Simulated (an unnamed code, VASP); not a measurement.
Li2O: VASP beside the unnamed code

```xyz
3
Lattice="0.0000 2.2864 2.2864 2.2864 0.0000 2.2864 2.2864 2.2864 0.0000" Properties=species:S:1:pos:R:3 pbc="T T T"
Li    1.1432    1.1432    1.1432
Li    3.4296    3.4296    3.4296
O     0.0000    0.0000    0.0000
```

Alike in both runs: functional r2SCAN; k mesh 8 × 8 × 8; occupations gaussian, width 0.02 eV; no spin polarisation.

The unnamed code relaxed the structure, and its values are those at the end. VASP's run is a single point on that final structure, the one shown.

|  | VASP | unnamed code |
| --- | --- | --- |
| version | VASP 6.6.1 | unnamed code |
| potentials or method | VASP PAW PBE potentials, release 64 (Li_sv, O) | scalar-relativistic, plane waves, PAW |
| plane-wave cutoff (eV) | 520 | 500 |
| valence electrons in the cell | 12 | 12 |

|  | VASP | unnamed code | unnamed code less VASP |
| --- | --- | --- | --- |
| gap on the k mesh at the Fermi level (eV) | 5.73 | 5.77 | +0.042 |
| least direct gap on the mesh (eV) | 6.35 | 6.20 | -0.144 |

Caveats: the PAW data sets were made with another functional, which shifts forces and pressure a little (VASP). r2SCAN opens gaps a little over a GGA but as a rule still falls short of measured ones. A k mesh can miss the band edges.

Run times:

|  | VASP | unnamed code |
| --- | --- | --- |
| wall time | not given | 6.7 s |
| run on | 1 core | 1 thread |
| processor | Intel Xeon 6975P-C (Granite Rapids) | Arm Neoverse V1 |
| launch command | `mpirun -np 1 vasp_std > vasp.out` | `dft run input.yaml --threads 1 --pin off --max-ram 2560MiB --backend cpu --events-out ev --progress --plain --runs-dir out` |

Each time is that of a single run on a shared host, so it is rough. The unnamed code's time covers its whole relaxation, of 5 steps. The unnamed code was a development build.
